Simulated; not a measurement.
Density of states of NbIr

```yaml
crystal:
  lattice:
    - [2.84800, 0.00000, 0.00000]
    - [0.00000, 2.84800, 0.00000]
    - [0.00000, 0.00000, 3.86300]
  atoms:
    - { symbol: Nb, position: [0.50000, 0.50000, 0.50000] }
    - { symbol: Ir, position: [0.00000, 0.00000, 0.00000] }
```

The geometry is COD entry 2310164, unchecked; take it as a test cell.

Spin–orbit coupling is left out, though it moves levels of the heavy atoms by tenths of an eV or more.

Method: DFT, PBE, all-electron LAPW, scalar-relativistic.

Numerical set-up: a Γ-centred 14×14×11 k mesh, Fermi–Dirac smearing of 0.08 eV, basis error target 0.5 meV/atom, no spin polarisation.

Problem. Which of the resolved shells contributes most within 0.3 eV of the Fermi level?

Solution. Nb 4d, with 59 % of all states there; Ir 5d follows with 29 %.

Problem. Where is the centre of the filled Ir 5d states between -14 eV and the top of the filled states?

Solution. -3.05 eV from the Fermi level.

Problem. Tabulate the density of states.

Solution. States per eV and cell, averaged over 0.6 eV, from -8.8 to 6.0 eV, with energies (bin centres) from the Fermi level; empty bins are left out. The partial columns, the largest 5 alone, are projections on Löwdin-orthogonalised atomic shells (those that the program's projection atoms carry: the occupied ones and, for some elements, an empty d or f shell; other empty shells have no column), summed over atoms of an element. Weights on diffuse s and p shells depend on that basis and aren't pure angular character.
```tsv
E (eV)	total	Ir 5d	Nb 4d	Ir 6s	Nb 5s	Nb 4p
-8.6	0.01	0.00	0.00	0.00	0.00	0.00
-8.0	0.08	0.00	0.00	0.03	0.04	0.00
-7.4	0.16	0.01	0.01	0.07	0.06	0.00
-6.8	0.26	0.02	0.02	0.12	0.08	0.01
-6.2	0.72	0.15	0.17	0.27	0.10	0.01
-5.6	1.26	0.46	0.40	0.26	0.11	0.01
-5.0	2.51	1.37	0.76	0.19	0.15	0.01
-4.4	2.81	1.80	0.75	0.05	0.17	0.02
-3.8	2.22	1.57	0.52	0.03	0.04	0.02
-3.2	2.13	1.50	0.49	0.06	0.04	0.01
-2.6	2.66	1.86	0.59	0.10	0.04	0.02
-2.0	2.79	1.91	0.66	0.08	0.07	0.01
-1.4	1.80	0.94	0.63	0.05	0.10	0.01
-0.8	2.41	0.94	1.21	0.04	0.11	0.01
-0.2	1.83	0.62	0.99	0.03	0.09	0.01
0.4	1.31	0.34	0.83	0.02	0.05	0.00
1.0	0.79	0.23	0.49	0.01	0.02	0.00
1.6	2.40	0.76	1.49	0.02	0.08	0.00
2.2	2.00	0.59	1.23	0.05	0.04	0.00
2.8	1.69	0.33	1.15	0.10	0.04	0.00
3.4	1.61	0.30	1.13	0.09	0.04	0.00
4.0	1.96	0.38	1.39	0.06	0.05	0.00
4.6	0.85	0.14	0.51	0.06	0.06	0.00
5.2	0.55	0.07	0.24	0.06	0.06	0.00
5.8	0.50	0.05	0.16	0.07	0.07	0.00
```

Timing: the run behind this (2 atoms in its input) took 2.1 min of wall time on one thread (processor not recorded). The program was a development build.
